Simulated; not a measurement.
# Cs2O: stress in a strained cell

Aim: deform Cs2O (zz strain of +2 %) and compute stress, forces and field gradients with LAPW, PAW and all-electron datasets made for the crystal.

Method: DFT LDA, scalar-relativistic.

## 1. The starting structure

It takes space group R-3m (No. 166, trigonal). Conventional cell: a = 4.256 Å, b = 4.256 Å, c = 18.990 Å, α = 90.00°, β = 90.00°, γ = 120.00°. Cs (site symmetry 3m) is surrounded by 3 O at 2.86 Å. O (site symmetry -3m) has 6 Cs at 2.86 Å in its first shell of neighbours.

Structure file:

```cif
data_structure
_symmetry_space_group_name_H-M 'P 1'
_symmetry_Int_Tables_number 1
_cell_length_a 6.7902
_cell_length_b 6.7902
_cell_length_c 6.7902
_cell_angle_alpha 36.528
_cell_angle_beta 36.528
_cell_angle_gamma 36.528
_cell_volume 99.30
loop_
_atom_site_label
_atom_site_type_symbol
_atom_site_fract_x
_atom_site_fract_y
_atom_site_fract_z
_atom_site_occupancy
Cs1 Cs 0.25600 0.25600 0.25600 1
Cs2 Cs 0.74400 0.74400 0.74400 1
O1 O 0.00000 0.00000 0.00000 1
```

Atoms are numbered in the order of the input: Cs1, Cs2, O3.

## 2. After the deformation

Space group R-3m before, R-3m after.

## 3. LAPW, all electrons

input.yaml

```yaml
crystal:
  lattice:
    - [2.1279991083, 1.228600858, 6.4566]
    - [-2.1279991083, 1.228600858, 6.4566]
    - [0.0, -2.457201716, 6.4566]
  atoms:
    - { symbol: Cs, position: [0.256, 0.256, 0.256] }
    - { symbol: Cs, position: [0.744, 0.744, 0.744] }
    - { symbol: O, position: [0.0, 0.0, 0.0] }
kpoints:
  mp_grid: { grid: [8, 8, 8] }
  band_path:
    path:
      - [0.0, 0.0, 0.0]
      - [0.5, 0.5, 0.5]
      - [0.8091941482, 0.1908058518, 0.5]
      - [0.5, -0.1908058518, 0.1908058518]
      - [0.5, 0.0, 0.0]
      - [0.0, 0.0, 0.0]
      - [0.3454029259, -0.3454029259, 0.0]
      - [0.6545970741, 0.0, 0.3454029259]
      - [0.5, 0.0, 0.5]
    npoints: 5
scf:
  occupations: { method: fermi_dirac, width: 0.03 }
hamiltonian:
  xc: lda
  pseudopotentials: { kind: all_electron, lapw: { basis_error: 0.001 } }
output:
  forces: true
  stress: true
  eigenvalues: true
```

Command:

```
dft run input.yaml --threads 1 --pin off --max-ram 4096MiB --backend cpu --events-out ev --progress --plain --runs-dir out
```

The program printed:

```text
LAPW: plane waves up to 6.800 Å⁻¹, error target 1.0e-3 eV per atom; small_component_spin mean_spin; O in spheres of 1.353 Å, 6 of its electrons in bands, Dirac shells []; Cs in spheres of 1.525 Å, 27 of its electrons in bands, Dirac shells []
Engine: dft
Pseudopotentials: kind: all_electron
Pseudopotential: Cs, LAPW, valence charge 27, Koelling and Harmon's equation, gaussian nucleus
Pseudopotential: O, LAPW, valence charge 6, Koelling and Harmon's equation, gaussian nucleus
Functional definition: SPW92
  exchange = slater_x
  correlation = pw_c
Crystal: 3 atoms, lattice volume = 101.283 Å³
Basis set: ecut = 176.17566005539229 eV, 535 PW (Γ), FFT grids on a1−a3, a2−a3, a3, exchange–correlation at level 2
Bands: 36, of which v1, the nominal top of the filled ones, is band 30 counted from 1 (29 counted from 0)
Symmetry: 12 space group operations
Space group: R-3m (ITA 166), of the structure as read, at distance tolerance 4.7e-5 Å
k-points: 65 of 512
Non-local potential: Cs, projectors of the file, none
Non-local potential: O, projectors of the file, none
Initial density: superposition of atomic densities (chi_scale 0.1, normalization cell, long waves kept (reshape's long-wave potential 0.11 eV rms))
Initial wavefunctions: plane waves of lowest kinetic energy (no species holds an atomic orbital)
Functional: x = slater, c = lda
iter 1 solved again at ethr=1.39e-2 eV; its pass at ethr=1.00e-1 eV (dr2=8.35e0 eV) is discarded
SCF iter   1: F=—  HF=-425482.390843 eV  |F-HF|=—  |Δ(HF+E_count)|=         —  Δρ=4.86e-2  dr2=8.35e0  ethr=1.39e-2  ⟨swp⟩=2.0  Hψ=15530  notcnv=0
preconditioner: auto → Resta (q_TF=auto, 2.500 Å⁻¹)  ε∞=2.5  [insulator: Δε(μ)=6.065 eV  Ē_g=14.829 eV  σ=0.030 eV  W_gap=1.00  n_scr=28 (ndim 8)  ℏωp=18.1 eV  f_vac=0.084  D(μ)=0.00/eV (n_scr^D=0)  ε∞_Penn≈2.5]
SCF iter   2: F=—  HF=-425479.620992 eV  |F-HF|=—  |Δ(HF+E_count)|=    2.77e0  Δρ=2.84e-2  dr2=1.93e0  ethr=1.39e-2  ⟨swp⟩=3.1  Hψ=8104  notcnv=0  defer=1
preconditioner: auto → LDOS  [insulator: Δε(μ)=0.216 eV  Ē_g=10.285 eV  σ=0.030 eV  W_gap=0.82  n_scr=28 (ndim 8)  ℏωp=16.5 eV  f_vac=0.170  D(μ)=0.62/eV (n_scr^D=2)  ε∞_Penn≈3.6  β→1.0]
SCF iter   3: F=—  HF=-425477.031498 eV  |F-HF|=—  |Δ(HF+E_count)|=    2.59e0  Δρ=1.64e-2  dr2=8.73e-1  ethr=3.22e-3  ⟨swp⟩=3.0  Hψ=7826  notcnv=0
SCF iter   4: F=—  HF=-425477.352878 eV  |F-HF|=—  |Δ(HF+E_count)|=         —  Δρ=2.31e-2  dr2=1.52e0  ethr=1.45e-3  ⟨swp⟩=3.0  Hψ=8121  notcnv=0
the basis was enlarged: its passes take 471.5 KiB over the memory plan, 1 of 1 planned eigensolver slots
SCF iter   5: F=—  HF=-425476.804399 eV  |F-HF|=—  |Δ(HF+E_count)|=   5.48e-1  Δρ=6.90e-3  dr2=1.50e-1  ethr=1.45e-3  ⟨swp⟩=2.4  Hψ=7577  notcnv=0
iter 6 solved again at ethr=1.58e-5 eV; its pass at ethr=2.50e-4 eV (dr2=9.46e-3 eV) is discarded
SCF iter   6: F=—  HF=-425476.752375 eV  |F-HF|=—  |Δ(HF+E_count)|=   5.20e-2  Δρ=1.48e-3  dr2=9.47e-3  ethr=1.58e-5  ⟨swp⟩=2.0  Hψ=13231  notcnv=0
SCF iter   7: F=—  HF=-425476.749427 eV  |F-HF|=—  |Δ(HF+E_count)|=   2.95e-3  Δρ=1.55e-4  dr2=8.21e-5  ethr=1.58e-5  ⟨swp⟩=2.1  Hψ=7875  notcnv=0
SCF iter   8: F=—  HF=-425476.749382 eV  |F-HF|=—  |Δ(HF+E_count)|=   4.56e-5  Δρ=6.77e-5  dr2=1.06e-5  ethr=1.37e-7  ⟨swp⟩=2.4  Hψ=7715  notcnv=0
SCF iter   9: F=—  HF=-425476.749377 eV  |F-HF|=—  |Δ(HF+E_count)|=   4.52e-6  Δρ=1.60e-5  dr2=8.14e-7  ethr=1.76e-8  ⟨swp⟩=2.4  Hψ=7705  notcnv=0
SCF iter  10: F=-425476.749377 eV  HF=-425476.749377 eV  |F-HF|=2.54e-8  |Δ(HF+E_count)|=   3.14e-7  Δρ=1.93e-6  dr2=1.29e-8  ethr=1.36e-9  ⟨swp⟩=2.9  Hψ=7767  notcnv=0
SCF 1 converged in 10 iterations: F = -425476.749377 eV  dr2 = 1.29e-8
NSCF: frozen V_eff on 41 k-points
SCF converged after 10 iterations
Free energy (F): -425476.749377 eV
Harris-Foulkes:  -425476.749377 eV  (|F-HF|=2.54e-8)
Internal energy: -425476.749377 eV  (E = F + TS)
E sigma→0 (E₀):  -425476.749377 eV
Fermi energy:    8.634332 eV
--- Per-component energies (eV) ---
  E_band       = -3808.956204
  E_kinetic    = 452058.721642
  E_xc         = -10368.347223
  E_electrostatic = -867167.123796  (all electrons and nuclei)
  E_smearing   = -0.000000  (= −TS)
  E_closure    = 0.000000  (closes the sum)
  E_atoms      = -425465.648793  (free atoms, spherical and without spin; not in F)
  Σ components = -425476.749377   (vs F -425476.749377, Δ=0.00e0)
  Basis errors (estimates in eV, not in F): energy 4.0e-4 per atom: plane waves 3.7e-4 (2.2e-4 summed), levels above the bands 3.5e-78, relativity 4.4e-9, radial functions 3.1e-5, core shells 2.4e-9; eigenvalues (radial functions only) 1.6e-5; not estimated: angular momenta, meshes, grids; target (lapw.basis_error) 1.0e-3; muffin-tin radii O 1.353 Å, Cs 1.525 Å
--- Forces (eV/Å), atoms counted from 1 ---
  atom   1  Cs     0.00000000     0.00000000     0.35493683
  atom   2  Cs     0.00000000    -0.00000000    -0.35493683
  atom   3  O      0.00000000     0.00000000    -0.00000000
  max |Σ_I F_I| component: 6.57e-32 eV/Å
--- Stress (GPa, compression-positive) ---
       -2.717886       0.000000      -0.000000
        0.000000      -2.717886       0.000000
       -0.000000       0.000000      -2.085640
  P = ⅓ Tr σ = -2.5071 GPa (-25.071 kbar)
--- Band table (eV; the first three rows and the last of 65) ---
  k-point 0: bands = ["-205.7927", "-205.7927", "-146.5836", "-146.5836", "-146.5680", "-146.5680", "-146.5680", "-146.5680", "-60.4385", "-60.4385", "-60.4313", "-60.4313", "-60.4311", "-60.4311", "-60.4180", "-60.4180", "-60.4180", "-60.4180", "-13.4064", "-13.0889", "-6.1794", "-0.6580", "0.3414", "0.3414", "0.5680", "0.5680", "0.6877", "7.2301", "7.5840", "7.5840", "9.0323", "11.6443", "12.9422", "12.9422", "13.8122", "14.0732"]
  k-point 1: bands = ["-205.7927", "-205.7927", "-146.5836", "-146.5836", "-146.5680", "-146.5680", "-146.5680", "-146.5680", "-60.4385", "-60.4385", "-60.4313", "-60.4313", "-60.4311", "-60.4311", "-60.4180", "-60.4180", "-60.4180", "-60.4180", "-13.3770", "-13.0840", "-6.1967", "-0.6559", "0.1652", "0.2977", "0.4892", "0.5314", "0.6451", "7.3732", "7.5204", "7.6435", "9.4970", "11.6850", "12.5925", "13.0698", "13.3562", "14.1899"]
  k-point 2: bands = ["-205.7927", "-205.7927", "-146.5836", "-146.5836", "-146.5680", "-146.5680", "-146.5680", "-146.5680", "-60.4385", "-60.4385", "-60.4313", "-60.4313", "-60.4311", "-60.4311", "-60.4180", "-60.4180", "-60.4180", "-60.4180", "-13.3005", "-13.0763", "-6.2437", "-0.6090", "-0.1736", "0.1975", "0.2505", "0.4436", "0.5012", "7.4743", "7.7736", "7.7981", "10.1822", "11.8466", "12.1305", "12.7019", "13.4131", "14.3930"]
  k-point 64: bands = ["-205.7927", "-205.7927", "-146.5836", "-146.5836", "-146.5680", "-146.5680", "-146.5680", "-146.5680", "-60.4385", "-60.4385", "-60.4313", "-60.4313", "-60.4311", "-60.4311", "-60.4180", "-60.4180", "-60.4180", "-60.4180", "-13.3199", "-13.1837", "-6.1649", "-0.1308", "0.0395", "0.4304", "0.4304", "0.4723", "0.4723", "7.1745", "7.6053", "7.6053", "10.4242", "11.0420", "12.5536", "13.3644", "13.3644", "14.0175"]
```

Wall time 38 s (1 thread of Arm Neoverse V2, shared host); peak memory 0.43 GiB.

Read from it: pressure -2.51 GPa; gap 0.88 eV, indirect from L to Γ; largest force 0.355 eV/Å.

## 4. PAW with frozen cores

input.yaml

```yaml
crystal:
  lattice:
    - [2.1279991083, 1.228600858, 6.4566]
    - [-2.1279991083, 1.228600858, 6.4566]
    - [0.0, -2.457201716, 6.4566]
  atoms:
    - { symbol: Cs, position: [0.256, 0.256, 0.256] }
    - { symbol: Cs, position: [0.744, 0.744, 0.744] }
    - { symbol: O, position: [0.0, 0.0, 0.0] }
kpoints:
  mp_grid: { grid: [8, 8, 8] }
scf:
  occupations: { method: fermi_dirac, width: 0.03 }
hamiltonian:
  xc: lda
  pseudopotentials: { kind: paw }
output:
  forces: true
  stress: true
  eigenvalues: true
  efg: { contact_densities: true }
```

Command:

```
dft run input.yaml --threads 1 --pin off --max-ram 4096MiB --backend cpu --events-out ev --progress --plain --runs-dir out
```

The program printed:

```text
basis.fft_grid_basis auto: the FFT boxes are laid along the combinations [[1, 0, -1], [0, 1, -1], [0, 0, 1]] of the cell's own vectors, 4.256, 4.256 and 6.908 Å long. The dense box has 30×30×48 points. Along the cell's own vectors, as sized, it would have 48×48×48, 2.56 times as many. Of the 12 symmetry operations that the crystal satisfies within crystal.symmetry.tolerance (time reversal apart; of a slab, those that keep its plane) the dense box along the cell's own vectors carries 12, and the one as laid loses 8 of those. basis.fft_grid_basis: typed keeps the cell's own vectors: state it where this run's energies or levels are differenced outside the engine with another run's, or held beside a run that keeps those vectors.
Cs: output.efg is read without spin–orbit coupling, which moves field gradients at and beside such atoms by some per cent and up to a factor of two; PAW files take it under magnetization.noncollinear and magnetization.spin_orbit
[... 1 set-up line as earlier in the session ...]
Pseudopotentials: kind: paw
Pseudopotential: Cs, paw, valence charge 9, recommended cutoff 420 eV (normal)
Pseudopotential: O, paw, valence charge 6, recommended cutoff 420 eV (normal)
[... 3 set-up lines as earlier in the session ...]
Crystal: 3 atoms, lattice volume = 101.283 Å³
Basis set: ecut = 420 eV, 1977 PW (Γ), FFT grids on a1−a3, a2−a3, a3
Bands: 16, of which v1, the nominal top of the filled ones, is band 12 counted from 1 (11 counted from 0)
[... 2 set-up lines as earlier in the session ...]
k-points: 65 of 512
Non-local potential: Cs, projectors of the file, l = 0: 3, l = 1: 2, l = 2: 2, l = 3: 2
Non-local potential: O, projectors of the file, l = 0: 2, l = 1: 2, l = 2: 1
PAW form: soft (Blöchl's): semilocal exchange-correlation on the pseudo side does not see the compensation charge
PAW frozen core: Cs, regenerated for the run's functional, and the local potential with it (the file was generated under x = pbe(κ = 0.804, μ = 0.2195149727645171), c = pbe(β = 0.06672455060314922))
PAW frozen core: O, regenerated for the run's functional, and the local potential with it (the file was generated under x = pbe(κ = 0.804, μ = 0.2195149727645171), c = pbe(β = 0.06672455060314922))
PAW one-centre angular grid: Cs, 194 points (default); XC on 64 Gauss nodes
PAW one-centre angular grid: O, 110 points (default); XC on 64 Gauss nodes
Initial density: superposition of atomic densities (neutral atoms: chi_scale 0, normalization atom), corrected by the library's trained network
Initial wavefunctions: pseudopotential atomic-orbital guess
[... 1 set-up line as earlier in the session ...]
SCF iter   1: F=—  HF=-11565.872812 eV  |F-HF|=—  |Δ(HF+E_count)|=         —  Δρ=1.57e-2  dr2=3.34e-1  ethr=1.77e-3  ⟨swp⟩=7.7  Hψ=6524  notcnv=0
preconditioner: auto → Resta (q_TF=auto, 2.146 Å⁻¹)  ε∞=3.8  [insulator: Δε(μ)=0.511 eV  Ē_g=9.826 eV  σ=0.030 eV  W_gap=1.00  n_scr=22 (ndim 8)  ℏωp=16.5 eV  f_vac=0.049  D(μ)=0.00/eV (n_scr^D=0)  ε∞_Penn≈3.8]
SCF iter   2: F=—  HF=-11565.860801 eV  |F-HF|=—  |Δ(HF+E_count)|=   1.20e-2  Δρ=1.60e-2  dr2=2.33e-1  ethr=1.39e-3  ⟨swp⟩=2.0  Hψ=2453  notcnv=0
SCF iter   3: F=—  HF=-11565.820050 eV  |F-HF|=—  |Δ(HF+E_count)|=   4.08e-2  Δρ=2.07e-3  dr2=3.56e-3  ethr=9.72e-4  ⟨swp⟩=2.0  Hψ=1474  notcnv=0
SCF iter   4: F=—  HF=-11565.819343 eV  |F-HF|=—  |Δ(HF+E_count)|=   7.06e-4  Δρ=7.32e-4  dr2=7.35e-4  ethr=1.48e-5  ⟨swp⟩=2.0  Hψ=2374  notcnv=0
SCF iter   5: F=—  HF=-11565.819258 eV  |F-HF|=—  |Δ(HF+E_count)|=   8.52e-5  Δρ=1.82e-4  dr2=3.99e-5  ethr=3.06e-6  ⟨swp⟩=2.0  Hψ=1238  notcnv=0
SCF iter   6: F=—  HF=-11565.819267 eV  |F-HF|=—  |Δ(HF+E_count)|=   8.43e-6  Δρ=2.95e-5  dr2=1.64e-6  ethr=1.66e-7  ⟨swp⟩=2.0  Hψ=1701  notcnv=0
SCF iter   7: F=—  HF=-11565.819267 eV  |F-HF|=—  |Δ(HF+E_count)|=   6.22e-7  Δρ=1.24e-5  dr2=2.24e-7  ethr=6.85e-9  ⟨swp⟩=2.6  Hψ=1647  notcnv=0
SCF iter   8: F=-11565.819267 eV  HF=-11565.819267 eV  |F-HF|=5.83e-9  |Δ(HF+E_count)|=   1.40e-9  Δρ=2.62e-6  dr2=1.13e-8  ethr=4.17e-10  ⟨swp⟩=4.2  Hψ=3790  notcnv=0
SCF 1 converged in 8 iterations: F = -11565.819267 eV  dr2 = 1.13e-8
SCF converged after 8 iterations
Free energy (F): -11565.819267 eV
Harris-Foulkes:  -11565.819267 eV  (|F-HF|=5.83e-9)
Internal energy: -11565.819267 eV  (E = F + TS)
E sigma→0 (E₀):  -11565.819267 eV
Fermi energy:    6.154604 eV
--- Per-component energies (eV) ---
  E_band       = -77.851688
  E_kinetic    = 458.999491
  E_local      = -974.011308  (includes V_loc(G=0)·N_el)
  E_nonlocal   = 115.418448
  E_hartree    = 376.291313
  E_xc         = -419.765487
  E_vxc        = -348.702257  (∫ρ·V_xc dr)
  E_paw        = -9952.125686  (= ΣΔE_a)
  E_vpaw       = -82.140415  (= ΣTr[D̂ρ^β])
  E_aug_tail   = 0.002392  (compensation charges beyond the density's cutoff)
  E_ewald      = -1171.266464
  E_core_change = 0.638034  (= ΣΔE_core)
  E_smearing   = -0.000000  (= −TS)
  E_closure    = 0.000000  (closes the sum)
  Σ components = -11565.819267   (vs F -11565.819267, Δ=0.00e0)
--- Forces (eV/Å), atoms counted from 1 ---
  atom   1  Cs     0.00000000    -0.00000000     0.35655195
  atom   2  Cs     0.00000000     0.00000000    -0.35655195
  atom   3  O      0.00000000    -0.00000000     0.00000000
  max |Σ_I F_I| component: 1.11e-16 eV/Å
--- Stress (GPa, compression-positive) ---
       -2.725169       0.000000      -0.000000
        0.000000      -2.725169       0.000000
       -0.000000       0.000000      -2.096819
  P = ⅓ Tr σ = -2.5157 GPa (-25.157 kbar)
--- PAW observables at the nuclei: V_zz in 10²¹ V/m², potentials from the cell's mean, atoms counted from 1 ---
  atom   1  Cs V_zz =    +7.178787   η = 0.0000   by run symmetry: allowed
            electrostatic potential = -9375.319869 V   contact ρ = 1893261.416533 e/Å³
  atom   2  Cs V_zz =    +7.178787   η = 0.0000   by run symmetry: allowed
            electrostatic potential = -9375.319869 V   contact ρ = 1893261.416533 e/Å³
  atom   3  O  V_zz =    +0.157581   η = 0.0000   by run symmetry: allowed
            electrostatic potential = -624.510192 V   contact ρ = 2127.042276 e/Å³
--- Band table (eV; the first three rows and the last of 65) ---
  k-point 0: bands = ["-15.8879", "-15.5708", "-8.6583", "-3.1366", "-2.1368", "-2.1368", "-1.9104", "-1.9104", "-1.7913", "4.7528", "5.1068", "5.1068", "6.5510", "9.1642", "10.4646", "10.4646"]
  k-point 1: bands = ["-15.8585", "-15.5659", "-8.6755", "-3.1345", "-2.3129", "-2.1804", "-1.9893", "-1.9470", "-1.8340", "4.8957", "5.0430", "5.1662", "7.0158", "9.2052", "10.1145", "10.5920"]
  k-point 2: bands = ["-15.7821", "-15.5582", "-8.7224", "-3.0877", "-2.6517", "-2.2805", "-2.2282", "-2.0349", "-1.9779", "4.9971", "5.2961", "5.3201", "7.7011", "9.3677", "9.6515", "10.2224"]
  k-point 64: bands = ["-15.8013", "-15.6657", "-8.6439", "-2.6092", "-2.4396", "-2.0477", "-2.0477", "-2.0062", "-2.0062", "4.6968", "5.1283", "5.1283", "7.9421", "8.5628", "10.0755", "10.8865"]
```

Run time: 7.3 s. Hardware: 1 thread of Arm Neoverse V2, shared host; peak memory 0.43 GiB.

This run gives: pressure -2.52 GPa; gap on the k mesh 0.88 eV; largest force 0.357 eV/Å; Vzz Cs1 7.18 (η = 0.00), O3 0.16 (η = 0.00) (10²¹ V/m²).

(Continued in part 2 of 2.)
